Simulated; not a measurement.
KH (started from an entry of an open crystallographic database) with hydrogen sites as listed, relaxed with r2SCAN, was run in a plane-wave code under altered settings. All numbers are computed, without spin polarisation but where a row says otherwise.

```
K H
1.0
     0.00000    2.82906    2.82906
     2.82906    0.00000    2.82906
     2.82906    2.82906    0.00000
K H
1 1
Direct
  0.00000 0.00000 0.00000
  0.50000 0.50000 0.50000
```

The base run's other keys:
```yaml
kpoints:
  mp_grid: { grid: [4, 4, 4] }
hamiltonian:
  xc: hse06
scf:
  occupations: { method: fixed }
  n_extra_bands: 4
```

It takes 10 iterations with 893 plane waves at 420 eV and 8 k points, and leaves a mean stress of +0.14 GPa. The gap over this mesh is 4.499 eV.

Outcomes, with energy and stress as changes against the base:
```
                                  setting        outcome  ΔF (meV/atom)  Δ mean stress (GPa)  gap on the mesh (eV)  iterations
                scf.exx.ecutfock_ratio: 4      converged            0.0                  0.0                 4.499          10
PBE hybrid, exx coeff 0.15, omega 0.3 1/Å      converged              –                 +0.1                 3.930           8
PBE hybrid, exx coeff 0.75, omega 0.3 1/Å      converged              –                 -0.4                 5.976          15
   PBE hybrid, exx coeff 0.35, unscreened      converged              –                 -0.1                 5.957          12
         scf.occupations: fermi_dirac 0.2      converged            0.0                  0.0                 4.499          10
                          scf.max_iter: 2  not converged              –                    –                     –           6
```
A dash marks a value that wasn't obtained or can't be compared. Stress is positive in compression.

- PBE hybrid, exx coeff 0.15, omega 0.3 1/Å. That is 15 % exact exchange, screened with ω = 0.3 1/Å, against HSE06's 25 % screened at 0.208 1/Å. The mean stress moves by +0.1 GPa and the gap on the mesh by -0.569 eV (to 3.930). Totals of different functionals aren't comparable.
- PBE hybrid, exx coeff 0.75, omega 0.3 1/Å. That is 75 % exact exchange, screened with ω = 0.3 1/Å, against HSE06's 25 % screened at 0.208 1/Å. The mean stress moves by -0.4 GPa and the gap on the mesh by +1.478 eV (to 5.976). Totals of different functionals aren't comparable.
- PBE hybrid, exx coeff 0.35, unscreened. That is 35 % exact exchange, at all ranges, against HSE06's 25 % screened at 0.208 1/Å. The mean stress moves by -0.1 GPa and the gap on the mesh by +1.458 eV (to 5.957). Totals of different functionals aren't comparable.
- scf.max_iter: 2. The run did not converge. It stopped after 6 iterations; the base needs 10. Nothing that it printed is a property of the solid. Error: did not converge after 2 iterations: dr2 = 1.50e-5 (threshold 1.00e-7), under the density mixer `msr1`, which `scf.mixing.algorithm: auto` chose by the deck's other keys (type `scf.mixing.algorithm: msr1` to keep it); this is the SCF of exchange-loop cycle 2 […]

Within 1 meV an atom, 0.1 GPa and 0.005 eV of the base stay: scf.exx.ecutfock_ratio: 4; scf.occupations: fermi_dirac 0.2.

The stress of a hybrid is loosely converged in these runs.

The meshes of the hybrids are coarse, so their gaps aren't converged to the digits shown.

Run times: 7 timed runs behind this (inputs of 2 atoms; 1 unconverged or failed) lasted 1.3 to 3.2 s of wall time each (median 2.7 s), on 4 threads (processor not recorded). Of these: HSE06 single point, 2.6 s. Launch command: `dft run input.yaml --threads 4 --pin off --max-ram 3686MiB --backend cpu --events-out ev --progress --plain --runs-dir out`. The program was a development build.
